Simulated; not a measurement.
Wanted: the native input for a run.

```yaml
Task: relaxation of cell and atoms
Functional: PBEsol
Potentials_or_basis: built-in PAW
Cutoff: "420 eV (not typed: the program's choice for these potentials)"
k_mesh: 5 × 8 × 4
Occupations: fermi-dirac, width 0.05 eV
Spin: no spin polarisation
Target_pressure_GPa: 0
```

The system is AsRu.

```
Ru As
1.0
     5.73150    0.00000    0.00000
     0.00000    3.34278    0.00000
     0.00000    0.00000    6.36869
Ru As
4 4
Direct
  0.00543 0.75000 0.20446
  0.99457 0.25000 0.79554
  0.50543 0.75000 0.29554
  0.49457 0.25000 0.70446
  0.80378 0.75000 0.56990
  0.19622 0.25000 0.43010
  0.30378 0.75000 0.93010
  0.69622 0.25000 0.06990
```

The cell is a database's computed one.

These files were run (other wordings do the same):

input.yaml

```yaml
crystal:
  lattice:
    - [5.7315034, 0.0, 0.0]
    - [0.0, 3.34277818, 0.0]
    - [0.0, 0.0, 6.36869092]
  atoms:
    - { symbol: Ru, position: [0.00542911, 0.75, 0.20446356] }
    - { symbol: Ru, position: [0.99457089, 0.25, 0.79553644] }
    - { symbol: Ru, position: [0.50542911, 0.75, 0.29553644] }
    - { symbol: Ru, position: [0.49457089, 0.25, 0.70446356] }
    - { symbol: As, position: [0.80377985, 0.75, 0.56990481] }
    - { symbol: As, position: [0.19622015, 0.25, 0.43009519] }
    - { symbol: As, position: [0.30377985, 0.75, 0.93009519] }
    - { symbol: As, position: [0.69622015, 0.25, 0.06990481] }
hamiltonian:
  xc: pbesol
  pseudopotentials: { kind: paw }
kpoints:
  mp_grid: { grid: [5, 8, 4] }
scf:
  occupations: { method: fermi_dirac, width: 0.05 }
output:
  forces: true
  stress: true
  eigenvalues: true
relax:
  f_tol: 0.01
  max_steps: 40
  cell: { stress_tol: 0.05 }
```

Potentials or basis: built-in PAW.

The run is started by

```bash
$ dft run input.yaml --threads 4 --pin off --max-ram 11264MiB --backend cpu --events-out ev --progress --plain --runs-dir out
```

Results of the run:

The relaxed volume is 14.89 Å³/atom, the relaxed cell is a = 5.687 Å, b = 3.305 Å, c = 6.338 Å, α = 90.00°, β = 90.00°, γ = 90.00° and the space group after relaxing (to 0.05 Å) is Pnma (No. 62). The energy gained by relaxing is 6.3 meV/atom, the ionic steps are 7 and the pressure after relaxing is 0.0 GPa. The band gap on the k mesh is none (metal or under the smearing width).

Caveat: the plane-wave basis is chosen anew once the cell has moved, so the energies of steps on either side of that aren't comparable; the PAW data sets come from PBE, with cores solved anew for the run's functional, which leaves a small shift of forces and pressure.

Wall time 51 s on 4 threads of Arm Neoverse V1, on a shared host, peak memory 0.73 GiB.
